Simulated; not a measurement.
Write the native input for the program that does the following.

* Task: single point
* Functional: HSE06 form with a typed share of exact exchange
* Potentials or basis: built-in PAW
* Cutoff: 420 eV (not typed: the program's choice for these potentials)
* k mesh: 5 × 5 × 1
* Occupations: fermi-dirac, width 0.05 eV
* Spin: no spin polarisation
* Screening (1/Å): 0.2
* Share of exact exchange: 0.15

The system is Te2W, a slab with vacuum.

```xyz
3
Lattice="3.5606 0.0000 0.0000 -1.7803 3.0836 0.0000 0.0000 0.0000 17.3824" Properties=species:S:1:pos:R:3 pbc="T T T"
W     0.0000    0.0000    0.0000
Te    0.0000    2.0557    1.7933
Te    0.0000    2.0557   15.5891
```

The input as run:

input

```
crystal:
  lattice:
    - [3.560595159, 0.0, 0.0]
    - [-1.7802975795, 3.0835658603, 0.0]
    - [0.0, 0.0, 17.38239018]
  atoms:
    - { symbol: W, position: [0.0, 0.0, 0.0] }
    - { symbol: Te, position: [0.3333333333, 0.6666666667, 0.10316687] }
    - { symbol: Te, position: [0.3333333333, 0.6666666667, 0.89683313] }
hamiltonian:
  xc: { exchange: pbe, correlation: pbe, exx: { coeff: 0.15, omega: 0.2 } }
  pseudopotentials: { kind: paw }
kpoints:
  mp_grid: { grid: [5, 5, 1] }
scf:
  occupations: { method: fermi_dirac, width: 0.05 }
output:
  forces: true
  stress: true
  eigenvalues: true
  write_density: true
  write_potential: true
  elf: true
  volumetric_format: npy
```

It gave:

* Largest force: 0.024 eV/Å
* Band gap on the k mesh: 1.90 eV, indirect (least direct gap 1.98 eV)

Caveat: odd divisions of the mesh miss points on the zone boundary, where band edges often lie, so the gap on the mesh can be too wide; spin-orbit coupling is left out, which moves the levels of the heavy elements; the PAW data sets come from PBE, with cores solved anew for the run's functional, which leaves a small shift of forces and pressure.

Wall time 12 s on 1 × NVIDIA H100 80GB HBM3 with 2 threads of AMD EPYC 7R13 Processor (Zen 3) (shared host), peak memory 2.2 GiB.
